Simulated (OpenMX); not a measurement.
SnS:

```xyz
4
Lattice="2.0740 -5.7400 0.0000 2.0740 5.7400 0.0000 0.0000 0.0000 4.1770" Properties=species:S:1:pos:R:3 pbc="T T T"
Sn    2.0740    4.3624    3.1328
Sn    2.0740   -4.3624    1.0442
S     2.0740    1.7335    3.1328
S     2.0740   -1.7335    1.0442
```

Measurements of this composition are mostly on another form, of space group No. 62.

Base run:

| Quantity | Value |
| --- | --- |
| Program | OpenMX 3.8.5 |
| Functional | PBE |
| Potentials or basis | OpenMX 2013 PBE set, Sn7.0-s3p2d2, S7.0-s2p2d1f1, grid cutoff 500 Ry |
| k mesh | 5 × 5 × 5 |
| Occupations | fermi-dirac, width 0.05 eV |
| Spin | no spin polarisation |

Its results: band gap on the k mesh 0.36 eV, direct; pressure -0.7 GPa; largest force 0.195 eV/Å.

Task: The run is repeated on the same cell with these changes: dispersion from none to D3(BJ). What comes out?

Result: Band gap on the k mesh 0.36 eV, direct; pressure -2.8 GPa; largest force 0.192 eV/Å.

Dispersion adds attraction, which lowers the pressure at fixed volume and, as a term added to the energy, leaves the levels alone.

Caveats: spin-orbit coupling is left out, which moves the levels of the heavy elements; an odd mesh through Γ misses points on the zone boundary, where band edges often lie; the cell was measured hot, at 905 K; the basis of atomic orbitals isn't converged, which shifts pressures, moduli and gaps.

Wall-clock times with 4 atoms in the input: PBE+D3(BJ) single point, 1.8 min; PBE single point, 2 min. They ran on one thread of Arm Neoverse V2. The times give a sense of scale, and aren't a controlled comparison. The hosts were shared with other jobs, which can slow a run.
